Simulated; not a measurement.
**HgHOF: 201Hg nuclear quadrupole resonance**

Cell: a Materials Project structure (computed, not necessarily an observed phase), taken as it stands.

```cif
data_HgHOF
_symmetry_space_group_name_H-M 'P2_12_12_1'
_symmetry_Int_Tables_number 19
_cell_length_a 5.0132
_cell_length_b 6.2176
_cell_length_c 7.0221
_cell_angle_alpha 90.000
_cell_angle_beta 90.000
_cell_angle_gamma 90.000
loop_
_atom_site_label
_atom_site_type_symbol
_atom_site_symmetry_multiplicity
_atom_site_Wyckoff_symbol
_atom_site_fract_x
_atom_site_fract_y
_atom_site_fract_z
Hg Hg 4 a 0.2510 0.5002 0.1242
H H 4 a 0.6429 0.5042 0.3757
O O 4 a 0.4672 0.5907 0.3750
F F 4 a 0.4021 0.1083 0.6248
```

One atom of each set is listed.

Method: Kohn–Sham DFT, PBE, plane waves and PAW, scalar-relativistic, 420 eV cutoff, Γ-centred 5×4×4 k-points, Fermi–Dirac smearing 0.02 eV.

201Hg: I = 3/2, Q = 387.0 mb (year-2017 value). Static lattice, zero field.

Problem. At which frequencies do the 201Hg NQR lines lie?

Solution. For I = 3/2 there is one line, ν = (|C_Q|/2)(1 + η²/3)^½.

```json
{"site": "Hg", "atoms": "4", "V_zz (10²¹ V/m²)": "-32.7", "C_Q (MHz)": "-306", "η": "0.32", "line frequencies (MHz)": "155.7"}
```

At Hg V_zz points along the line of its two bonds (within 3°).

Spin–orbit coupling is left out, which by the program's warning shifts gradients at and beside heavy atoms such as Hg by some per cent, and by up to a factor of two.

Run time: the run behind this (16 atoms in its input) took 32 s of wall time on one thread of Intel Xeon Platinum 8488C (Sapphire Rapids). Command: `dft run input.yaml --threads 1 --pin off --max-ram 2560MiB --backend cpu --events-out ev --progress --plain --runs-dir out`. The host was shared with other jobs. The program was a development build.
